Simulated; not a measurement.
A relaxation computed with an electronic-structure code, from input to last step.

```yaml
crystal:
  lattice:
    - [3.4334096176, 0.0, 0.0]
    - [0.0, 3.4334096176, 0.0]
    - [0.0, 0.0, 14.5667233391]
  atoms:
    - { symbol: Pb, position: [0.0, 0.0, 0.0] }
    - { symbol: Tl, position: [0.5, 0.5, 0.1666666667] }
    - { symbol: Tl, position: [0.0, 0.0, 0.3333333333] }
    - { symbol: Tl, position: [0.5, 0.5, 0.5] }
    - { symbol: Tl, position: [0.0, 0.0, 0.6666666667] }
    - { symbol: Tl, position: [0.5, 0.5, 0.8333333333] }
basis:
  ecutwfc: 420
kpoints:
  mp_grid: { grid: [10, 10, 4] }
hamiltonian:
  xc: pbesol
scf:
  occupations: { method: gaussian, width: 0.1 }
output:
  forces: true
  stress: true
  eigenvalues: true
  populations: true
relax:
  adjacent_minimum: "off"
  f_tol: 0.01
  max_steps: 45
  cell: { stress_tol: 0.05 }
```

```bash
dft run input.yaml --threads 2 --pin off --max-ram 5120MiB --backend cpu --events-out ev --progress --plain --runs-dir out
```

Theory: DFT PBEsol, scalar-relativistic, plane waves, PAW.

Of 5 frames 5 are shown, positions in Å and forces in eV/Å; the SCF threshold varies from step to step. Steps run on the plane waves of an earlier cell, with a Pulay correction in the pressure. The basis is chosen afresh for the last frame, the zero of the energies, and can be on the way; energy and pressure step there, also at an unchanged geometry.

```xyz
6
Lattice="3.4334 0.0000 0.0000 0.0000 3.4334 0.0000 0.0000 0.0000 14.5667" Properties=species:S:1:pos:R:3:forces:R:3 pbc="T T T" step=1 free_energy_over_end_meV_per_atom=0.45 pressure_GPa=0.08
Pb    0.0000    0.0000    0.0000    0.0000    0.0000    0.0000
Tl    1.7167    1.7167    2.4278    0.0000    0.0000    0.0280
Tl    0.0000    0.0000    4.8556    0.0000    0.0000    0.0100
Tl    1.7167    1.7167    7.2834    0.0000    0.0000    0.0000
Tl    0.0000    0.0000    9.7111    0.0000    0.0000   -0.0100
Tl    1.7167    1.7167   12.1389    0.0000    0.0000   -0.0280
6
Lattice="3.4303 0.0000 0.0000 0.0000 3.4303 0.0000 0.0000 0.0000 14.6240" Properties=species:S:1:pos:R:3:forces:R:3 pbc="T T T" step=2 free_energy_over_end_meV_per_atom=0.21 pressure_GPa=-0.03
Pb    0.0000    0.0000    0.0000    0.0000    0.0000    0.0000
Tl    1.7151    1.7151    2.4526    0.0000    0.0000    0.0010
Tl    0.0000    0.0000    4.8857    0.0000    0.0000    0.0010
Tl    1.7151    1.7151    7.3120    0.0000    0.0000    0.0000
Tl    0.0000    0.0000    9.7383    0.0000    0.0000   -0.0010
Tl    1.7151    1.7151   12.1714    0.0000    0.0000   -0.0010
6
Lattice="3.4181 0.0000 0.0000 0.0000 3.4181 0.0000 0.0000 0.0000 14.7225" Properties=species:S:1:pos:R:3:forces:R:3 pbc="T T T" step=3 free_energy_over_end_meV_per_atom=0.04 pressure_GPa=-0.03
Pb    0.0000    0.0000    0.0000    0.0000    0.0000    0.0000
Tl    1.7090    1.7090    2.4787    0.0000    0.0000   -0.0140
Tl    0.0000    0.0000    4.9246    0.0000    0.0000   -0.0040
Tl    1.7090    1.7090    7.3613    0.0000    0.0000    0.0000
Tl    0.0000    0.0000    9.7979    0.0000    0.0000    0.0040
Tl    1.7090    1.7090   12.2438    0.0000    0.0000    0.0140
6
Lattice="3.4162 0.0000 0.0000 0.0000 3.4162 0.0000 0.0000 0.0000 14.7478" Properties=species:S:1:pos:R:3:forces:R:3 pbc="T T T" step=4 free_energy_over_end_meV_per_atom=0.02 pressure_GPa=-0.04
Pb    0.0000    0.0000    0.0000    0.0000    0.0000    0.0000
Tl    1.7081    1.7081    2.4766    0.0000    0.0000   -0.0050
Tl    0.0000    0.0000    4.9279    0.0000    0.0000    0.0000
Tl    1.7081    1.7081    7.3739    0.0000    0.0000    0.0000
Tl    0.0000    0.0000    9.8199    0.0000    0.0000    0.0000
Tl    1.7081    1.7081   12.2712    0.0000    0.0000    0.0050
6
Lattice="3.4162 0.0000 0.0000 0.0000 3.4162 0.0000 0.0000 0.0000 14.7478" Properties=species:S:1:pos:R:3:forces:R:3 pbc="T T T" step=5 free_energy_over_end_meV_per_atom=0.00 pressure_GPa=-0.04
Pb    0.0000    0.0000    0.0000    0.0000    0.0000    0.0000
Tl    1.7081    1.7081    2.4766    0.0000    0.0000   -0.0050
Tl    0.0000    0.0000    4.9279    0.0000    0.0000    0.0000
Tl    1.7081    1.7081    7.3739    0.0000    0.0000    0.0000
Tl    0.0000    0.0000    9.8199    0.0000    0.0000    0.0000
Tl    1.7081    1.7081   12.2712    0.0000    0.0000    0.0050
```

It took 76 s on 2 threads of Arm Neoverse V1 (shared host), peak memory 0.68 GiB.

Spin–orbit coupling is left out, which can shift energies with elements as heavy as these.